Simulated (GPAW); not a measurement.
Set up this calculation in GPAW 26.7.0, as an ASE script.

```yaml
Task: band structure
Functional: PBEsol
Potentials_or_basis: PAW data sets generated in the run's folder for this functional
Cutoff: 600 eV
Basis: pw
k_mesh: 9 × 9 × 4
Occupations: fermi-dirac, width 0.05 eV
Spin: no spin polarisation
Maxiter: 150
Band_path: GXMGZRAZ,XR,MA
Band_points: 60
```

The system is TiAg.

```xyz
4
Lattice="2.9038 0.0000 0.0000 0.0000 2.9038 0.0000 0.0000 0.0000 8.1327" Properties=species:S:1:pos:R:3 pbc="T T T"
Ag    1.4519    0.0000    5.0972
Ag    0.0000    1.4519    3.0355
Ti    1.4519    0.0000    0.9476
Ti    0.0000    1.4519    7.1851
```

The cell comes from a database or a generator and needn't be the stable form of this composition.

The input as run:

run.py

```python
from ase import Atoms
from ase.dft.bandgap import bandgap
from ase.io import write
from ase.units import GPa
from gpaw import GPAW, PW, setup_paths

setup_paths.insert(0, '.')

atoms = Atoms(['Ag', 'Ag', 'Ti', 'Ti'],
              cell=[[2.90381219, 0.0, 0.0],
                    [0.0, 2.90381219, 0.0],
                    [0.0, 0.0, 8.13270293]],
              scaled_positions=[[0.5, 0.0, 0.6267486],
                                [0.0, 0.5, 0.3732514],
                                [0.5, 0.0, 0.116512],
                                [0.0, 0.5, 0.883488]],
              pbc=True)

calc = GPAW(mode=PW(600),
            xc='PBEsol',
            kpts={'size': (9, 9, 4), 'gamma': True},
            occupations={'name': 'fermi-dirac', 'width': 0.05},
            nbands=51,
            convergence={'density': 1e-05, 'energy': 1e-05},
            maxiter=150,
            txt='gpaw.txt')
atoms.calc = calc
energy = atoms.get_potential_energy()
forces = atoms.get_forces()
stress = atoms.get_stress()
calc.write('gs.gpw')
write('result.traj', atoms)
print(f'Energy: {energy:.6f} eV')
print('Forces (eV/A):')
print(forces.round(4))
print('Stress (GPa):', (stress / GPa).round(3))
print('Fermi level:', round(calc.get_fermi_level(), 4), 'eV')
print(f'Gap: {bandgap(calc)[0]:.4f} eV, direct: {bandgap(calc, direct=True)[0]:.4f} eV')

path = atoms.cell.bandpath('GXMGZRAZ,XR,MA', npoints=60, eps=1e-4)
bs_calc = calc.fixed_density(kpts=path, symmetry='off', nbands=71,
                             convergence={'bands': 'CBM+6.0', 'eigenstates': 1e-6}, txt='bands.txt')
bs = bs_calc.band_structure()
bs.write('bs.json')
print(f'Gap on the path: {bandgap(bs_calc)[0]:.4f} eV')
```

Potentials or basis: PAW data sets generated in the run's folder for this functional, pw.

Run with:

```sh
$ gpaw-setup -f PBEsol Ag Ti
$ OMP_NUM_THREADS=1 python run.py
```

It gave:

The pressure is -3.9 GPa and the largest force is 0.109 eV/Å. The band gap along the path is none (metal or under the smearing width).

Run time: 3.4 min on 1 thread of Arm Neoverse V2, with other jobs on the host, peak memory 0.5 GiB.
